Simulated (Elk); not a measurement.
The system is BaF2.

```xyz
6
Lattice="4.4554 0.0000 0.0000 -2.2277 3.8585 0.0000 0.0000 0.0000 6.2167" Properties=species:S:1:pos:R:3 pbc="T T T"
Ba    2.2277    1.2862    4.6625
Ba    0.0000    2.5723    1.5542
F     0.0000    2.5723    4.6625
F     2.2277    1.2862    1.5542
F     0.0000    0.0000    0.0000
F     0.0000    0.0000    3.1083
```

The cell comes from a database or a generator and needn't be the stable form of this composition.

Base run:

```yaml
Program: Elk 11.2.3 (patched build)
Functional: LDA
Potentials_or_basis: APW+lo
rgkmax: 8
k_mesh: 7 × 7 × 5
Occupations: fermi-dirac, width 0.05 eV
Spin: no spin polarisation
```

Its results: band gap on the k mesh 5.68 eV, direct.

Problem. The run is repeated on the same cell with these changes: functional from LDA to PBEsol. What comes out?

Solution. Band gap on the k mesh 5.81 eV, direct.

Caveats: spin-orbit coupling is left out, which moves the levels of the heavy elements.

Wall-clock times with 6 atoms in the input: LDA band structure, 50 s; PBEsol band structure, 51 s. They ran on 8 threads of Arm Neoverse V2. Launch command: `OMP_NUM_THREADS=8 elk`. The times give a sense of scale, and aren't a controlled comparison. The hosts were shared, so the times are rough.
